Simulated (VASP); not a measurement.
# SnS2 (Berndtite-2T) (P-3m1) in VASP: further runs

Aim: see how the results for SnS2 (Berndtite-2T) move with the level of theory and the settings. Levels: LDA, PBE. Tasks: phonons, Born charges and dielectric tensor, band structure.

Everything below comes from runs of VASP 6.6.1. Logs are shortened: lines on timing, memory, paths and dates and some standing lists are left out, and cuts for length are marked.

### Step 1. The crystal as given

Symmetry: P-3m1, No. 164, trigonal system. Conventional cell: a = 3.639 Å, b = 3.639 Å, c = 5.868 Å, α = 90.00°, β = 90.00°, γ = 120.00°. Around Sn (site symmetry -3m) lie 6 S at 2.56 Å. S (site symmetry 3m) has 3 Sn at 2.56 Å as nearest neighbours.

### Step 2. Phonons, LDA

POSCAR reads:

```
SnS2
1.0
    3.6390000000      0.0000000000      0.0000000000
   -1.8195000000      3.1514664444      0.0000000000
    0.0000000000      0.0000000000      5.8680000000
Sn S
1 2
Direct
    0.0000000000      0.0000000000      0.0000000000
    0.6666666667      0.3333333333      0.7500000000
    0.3333333333      0.6666666667      0.2500000000
```

INCAR.step1 reads:

```
SYSTEM = SnS2
PREC     = Accurate       ! precision mode
ENCUT    = 600            ! plane-wave cutoff, eV
EDIFF    = 1E-8           ! SCF threshold, eV
ISMEAR   = -1             ! smearing method
SIGMA    = 0.05           ! smearing width, eV
LREAL    = .FALSE.        ! projectors in reciprocal space
LASPH    = .TRUE.         ! aspherical terms in the spheres
NELM     = 100            ! most SCF steps
ALGO     = Fast           ! electronic algorithm
ISIF     = 3              ! what is computed and relaxed
LWAVE    = .FALSE.        ! write WAVECAR
LCHARG   = .FALSE.        ! write CHGCAR
IBRION   = 2              ! ionic algorithm
NSW      = 40             ! ionic steps
EDIFFG   = -0.002         ! ionic threshold
```

INCAR.step2 reads:

```
SYSTEM = SnS2
PREC     = Accurate       ! precision mode
ENCUT    = 600            ! plane-wave cutoff, eV
EDIFF    = 1E-8           ! SCF threshold, eV
ISMEAR   = -1             ! smearing method
SIGMA    = 0.05           ! smearing width, eV
LREAL    = .FALSE.        ! projectors in reciprocal space
LASPH    = .TRUE.         ! aspherical terms in the spheres
NELM     = 100            ! most SCF steps
ALGO     = Fast           ! electronic algorithm
ISIF     = 2              ! what is computed and relaxed
LWAVE    = .FALSE.        ! write WAVECAR
LCHARG   = .FALSE.        ! write CHGCAR
IBRION   = 8              ! ionic algorithm
NSW      = 1              ! ionic steps
```

KPOINTS reads:

```
Automatic mesh
0
G
  6 6 4
  0 0 0
```

Potentials or basis: VASP PAW LDA potentials, release 64 (Sn_d, S).

Command:

```bash
cat potpaw_LDA.64/Sn_d/POTCAR potpaw_LDA.64/S/POTCAR > POTCAR
cp INCAR.step1 INCAR
mpirun -np 1 vasp_std > vasp.out
cp CONTCAR POSCAR
cp INCAR.step2 INCAR
mpirun -np 1 vasp_std > vasp.out
```

OUTCAR:

```text
SYSTEM = SnS2
   PREC = Accurate
   ENCUT = 600
   EDIFF = 1E-8
   ISMEAR = -1
   LREAL = .FALSE.
   LASPH = .TRUE.
   NELM = 100
   ISIF = 2
   IBRION = 8
   NSW = 1

 ion  position               nearest neighbor table
   1  0.000  0.000  0.000-   2 2.56   3 2.56   2 2.56   3 2.56   2 2.56   3 2.56
   2  0.667  0.333  0.743-   1 2.56   1 2.56   1 2.56
   3  0.333  0.667  0.257-   1 2.56   1 2.56   1 2.56

  LATTYP: Found a hexagonal cell.
 ALAT       =     3.6340041533
 C/A-ratio  =     1.5674181481

  Lattice vectors:

 A1 = (   3.6340041533,   0.0000000000,  -0.0000000000)
 A2 = (  -1.8170020766,   3.1471399142,  -0.0000000000)
 A3 = (   0.0000000000,   0.0000000000,   5.6960040601)

Analysis of symmetry for initial positions (statically):
=====================================================================
 Subroutine PRICEL returns:
 Original cell was already a primitive cell.

 Routine SETGRP: Setting up the symmetry group for a
 hexagonal supercell.

 Subroutine GETGRP returns: Found 12 space group operations
 (whereof 12 operations were pure point group operations)
 out of a pool of 24 trial point group operations.

The static configuration has the point symmetry D_3d.

Analysis of symmetry for dynamics (positions and initial velocities):
=====================================================================
 Subroutine PRICEL returns:
 Original cell was already a primitive cell.

 Routine SETGRP: Setting up the symmetry group for a
 hexagonal supercell.

 Subroutine GETGRP returns: Found 12 space group operations
 (whereof 12 operations were pure point group operations)
 out of a pool of 24 trial point group operations.

The dynamic configuration has the point symmetry D_3d.

 Subroutine INISYM returns: Found 12 space group operations
 (whereof 12 operations are pure point group operations),
 and found     1 'primitive' translations

----------------------------------------------------------------------------------------

                                     Primitive cell

  volume of cell :      65.1436

  direct lattice vectors                    reciprocal lattice vectors
     3.634004153  0.000000000 -0.000000000     0.275178552  0.158874411 -0.000000000
    -1.817002077  3.147139914 -0.000000000    -0.000000000  0.317748822 -0.000000000
     0.000000000  0.000000000  5.696004060     0.000000000  0.000000000  0.175561673

  length of vectors
     3.634004153  3.634004153  5.696004060     0.317748822  0.317748822  0.175561673

  position of ions in fractional coordinates (direct lattice)
     0.000000000  0.000000000  0.000000000
     0.666666667  0.333333333  0.742717411
     0.333333333  0.666666667  0.257282589

  ion indices of the primitive-cell ions
   primitive index   ion index
                 1           1
                 2           2
                 3           3

----------------------------------------------------------------------------------------

 KPOINTS: Automatic mesh

Automatic generation of k-mesh.
 Grid dimensions read from file:
 generate k-points for:    6    6    4

 Generating k-lattice:

[... 92 lines left out ...]
 RMM-DIIS sequential band-by-band and
  energy-cutoff  :      600.00
  volume of cell :       65.14
 maximum number of plane-waves:      2213
 NGX is ok and might be reduce to    30
   NGX = 15   NGY = 15   NGZ = 23

--------------------------------------- Ionic step        1  -------------------------------------------

 number of electron      25.9999996 magnetization

 Free energy of the ion-electron system (eV)
  ---------------------------------------------------
  ext. energy  EPLUGINS =         0.00000000
  ---------------------------------------------------
  free energy    TOTEN  =       -15.06588084 eV

  energy without entropy =      -15.06588017  energy(sigma->0) =      -15.06588050

 E-fermi :   5.7711     XC(G=0): -10.2096

 val. band max:        5.2139717546   @ k =   0.0000   0.0000   0.0000
 cond. band min:       6.3762080405   @ k =   0.5000   0.0000   0.2500
 fundamental gap:      1.1622362859
 Fermi energy:         5.7710618886

 k-point     1 :       0.0000    0.0000    0.0000
  band No.  band energies     occupation
      1     -15.8638      2.00000
      2     -15.8638      2.00000
      3     -15.8143      2.00000
      4     -15.7850      2.00000
      5     -15.7850      2.00000
      6      -8.9232      2.00000
[... 459 lines left out ...]
      6      -6.2582      2.00000
[... 9 lines left out ...]
     16      10.1943      0.00000
     17      11.9292      0.00000

------------------------ aborting loop because EDIFF is reached ----------------------------------------

  FORCE on cell =-STRESS in cart. coord.  units (eV):
  Direction    XX          YY          ZZ          XY          YZ          ZX
  --------------------------------------------------------------------------------------
  -------------------------------------------------------------------------------------
  Total        0.0017542      0.0017542      0.0000924      0.0000000     -0.0000000      0.0000000
  in kB        0.0431440      0.0431440      0.0022718      0.0000000     -0.0000000      0.0000000
  external PRESSURE =       0.0295200 kB  Pullay stress =       0.0000000 kB

 VOLUME and BASIS-vectors are now :
 -----------------------------------------------------------------------------
  energy-cutoff  :      600.00
  volume of cell :       65.14
      direct lattice vectors                 reciprocal lattice vectors
     3.634004153  0.000000000 -0.000000000     0.275178552  0.158874411 -0.000000000
    -1.817002077  3.147139914 -0.000000000    -0.000000000  0.317748822 -0.000000000
     0.000000000  0.000000000  5.696004060     0.000000000  0.000000000  0.175561673

 POSITION                                       TOTAL-FORCE (eV/Angst)
 -----------------------------------------------------------------------------------
      0.00000      0.00000      0.00000         0.000000      0.000000      0.000000
      1.81700      1.04905      4.23052        -0.000000     -0.000000     -0.001081
     -0.00000      2.09809      1.46548         0.000000      0.000000      0.001081
 -----------------------------------------------------------------------------------
    total drift:                                0.000000     -0.000000     -0.000000

  FREE ENERGIE OF THE ION-ELECTRON SYSTEM (eV)
  ---------------------------------------------------
  free  energy   TOTEN  =       -15.0658808360 eV

  energy  without entropy=      -15.0658801717  energy(sigma->0) =      -15.06588050

[... ionic steps 2 to 3 ...]

--------------------------------------- Ionic step        4  -------------------------------------------

------------------------ aborting loop because EDIFF is reached ----------------------------------------
[... 11 lines left out ...]
[... ionic steps 8 to 8 ...]

--------------------------------------- Ionic step        9  -------------------------------------------

 Free energy of the ion-electron system (eV)
  ---------------------------------------------------
  ---------------------------------------------------
  free energy    TOTEN  =        -0.12092719 eV

  energy without entropy =       -0.12092719

------------------------ aborting loop because EDIFF is reached ----------------------------------------

 INTERNAL STRAIN TENSOR  FOR ION    2  DIRECTION 3   (eV/Angst):
 -----------------------------------------------------------------------------
     6.60018  0.00000  0.00000
     0.00000  6.60018 -0.00000
    -0.00000 -0.00000 15.04153

 INTERNAL STRAIN TENSOR FOR ION    3 for displacements in x,y,z  (eV/Angst):
          X           Y           Z          XY          YZ          ZX
  --------------------------------------------------------------------------------
  x     0.00000     0.00000     0.00000     0.75154    -0.00000    -6.55960
  y     0.75154    -0.75154    -0.00000     0.00000    -5.27761    -0.00000
  z    -6.60018    -6.60018   -15.04153    -0.00000    -0.00000     0.00000

 SECOND DERIVATIVES (NOT SYMMETRIZED)
 ------------------------------------
               1X          1Y          1Z          2X          2Y          2Z          3X          3Y          3Z
  1X    -6.416928   -0.000000    0.000000    3.208464    0.000000   -0.000000    3.208464    0.000000   -0.000000
  1Y    -0.000000   -6.416928   -0.000000    0.000000    3.208464    0.000000    0.000000    3.208464    0.000000
  1Z     0.000000   -0.000000  -17.425622   -0.000000    0.000000    8.712811   -0.000000    0.000000    8.712811
  2X     3.230470    0.000000   -0.000000   -4.258568   -0.000000    0.000000    1.028098    0.000000   -0.000000
  2Y     0.000000    3.230470    0.000000   -0.000000   -4.258568   -0.000000    0.000000    1.028098    0.000000
  2Z    -0.000000    0.000000    8.702865    0.000000   -0.000000   -9.946685   -0.000000    0.000000    1.243821
  3X     3.230470    0.000000   -0.000000    1.028098    0.000000   -0.000000   -4.258568   -0.000000    0.000000
  3Y     0.000000    3.230470    0.000000    0.000000    1.028098    0.000000   -0.000000   -4.258568   -0.000000
  3Z    -0.000000    0.000000    8.702865   -0.000000    0.000000    1.243821    0.000000   -0.000000   -9.946685

 Eigenvectors and eigenvalues of the dynamical matrix
 ----------------------------------------------------

   1 f  =   10.109759 THz    63.521492 2PiTHz  337.225276 cm-1    41.810587 meV
             X         Y         Z           dx          dy          dz
      0.000000  0.000000  0.000000     0.000000   -0.000000   -0.592462
      1.817002  1.049047  4.230521    -0.000000    0.000000    0.569644
     -0.000000  2.098093  1.465483    -0.000000   -0.000000    0.569644
[... 43 lines left out ...]
   9 f/i=    0.010021 THz     0.062966 2PiTHz    0.334274 cm-1     0.041445 meV
             X         Y         Z           dx          dy          dz
      0.000000  0.000000  0.000000    -0.374046    0.714768   -0.000000
      1.817002  1.049047  4.230521    -0.193741    0.370220   -0.000000
     -0.000000  2.098093  1.465483    -0.193741    0.370220   -0.000000

--------------------------------------------------------------------------------------------------------

 ELASTIC MODULI CONTR FROM IONIC RELAXATION (kBar)
 Direction    XX          YY          ZZ          XY          YZ          ZX
 --------------------------------------------------------------------------------
 XX        -196.7384   -186.2280   -436.3820      0.0000     36.9043     -0.0000
 YY        -186.2280   -196.7384   -436.3820      0.0000    -36.9043     -0.0000
 ZZ        -436.3820   -436.3820   -994.4957     -0.0000     -0.0000     -0.0000
 XY           0.0000      0.0000     -0.0000     -5.2552      0.0000     45.8687
 YZ          36.9043    -36.9043     -0.0000      0.0000   -259.1558     -0.0000
 ZX          -0.0000     -0.0000     -0.0000     45.8687     -0.0000   -400.3511
 --------------------------------------------------------------------------------
```

Run time: 22 min. Hardware: 1 thread of Intel Xeon Platinum 8488C (Sapphire Rapids), shared host; peak memory 0.41 GiB.

What came out:

- Relaxed volume: 21.71 Å³/atom
- Relaxed cell: a = 3.634 Å, b = 3.634 Å, c = 5.696 Å, α = 90.00°, β = 90.00°, γ = 120.00°
- Space group after relaxing (to 0.05 Å): P-3m1 (No. 164)
- Highest phonon frequency at Γ, LO-TO splitting left out: 337 cm⁻¹

Step by step:
```
step  energy change (eV)  largest force (eV/Å)  pressure (GPa)  volume (Å³)
   1              0.0000                0.0054           -0.68        67.30
   2             -0.0005                0.1396            0.50        66.37
   3             -0.0011                0.0772            0.00        66.76
   4             -0.0017                0.0660            0.00        66.63
   5             -0.0030                0.0316            0.01        66.24
   6             -0.0040                0.0375            0.06        65.45
   7             -0.0044                0.0335            0.05        65.37
   8             -0.0052                0.0214            0.03        65.10
   9             -0.0052                0.0170            0.03        64.99
  10             -0.0053                0.0117            0.01        65.04
  11             -0.0053                0.0075            0.01        65.07
  12             -0.0053                0.0010            0.00        65.14
```

Final structure:
```
CELL_PARAMETERS angstrom
3.63400 0.00000 0.00000
-1.81700 3.14714 0.00000
0.00000 0.00000 5.69600
ATOMIC_POSITIONS crystal
Sn 0.00000 0.00000 0.00000
S 0.66667 0.33333 0.74272
S 0.33333 0.66667 0.25728
```

Phonon frequencies in cm⁻¹ (negative: imaginary):
```tsv
q point	frequencies
(0.000, 0.000, 0.000)	0 0 0 205 205 212 212 308 337
```

[end of part 1 of 3]
